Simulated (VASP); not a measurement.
Here is a VASP 6.6.1 calculation.

The input INCAR:

```
SYSTEM = AlAs
PREC = Accurate
ENCUT = 550
EDIFF = 1E-6
ISMEAR = 0
SIGMA = 0.02
LREAL = .FALSE.
LASPH = .TRUE.
NELM = 80
ALGO = Fast
ISIF = 2
LWAVE = .FALSE.
LCHARG = .FALSE.
GGA = PE
NBANDS = 11
```

KPOINTS

```
Automatic mesh
0
G
  8 8 8
  0 0 0
```

Contents of POSCAR:

```
AlAs
4.0028
    0.000000000000      0.707105026481      0.707105026481
    0.707105026481      0.000000000000      0.707105026481
    0.707105026481      0.707105026481      0.000000000000
As Al
1 1
Direct
    0.7500000000      0.7500000000      0.7500000000
    0.0000000000      0.0000000000      0.0000000000
```

Potentials or basis: VASP PAW PBE potentials, release 64 (As_GW, Al_GW).

Run with:

```bash
$ cat potpaw_PBE.64/As_GW/POTCAR potpaw_PBE.64/Al_GW/POTCAR > POTCAR
$ mpirun -np 1 vasp_std > vasp.out
```

Task: What does it give for the band gap on the k mesh?

Result: 1.43 eV, indirect (least direct gap 2.05 eV).

Task: What does it give for the pressure?

Result: 2.7 GPa.

A k mesh can miss the band edges. As with any semilocal functional, this PBE gap is likely too small.

Run time: the PBE single point behind this (2 atoms in its input) took 7 s of wall time on one MPI rank of Intel Xeon 6975P-C (Granite Rapids). The host was shared with other jobs.
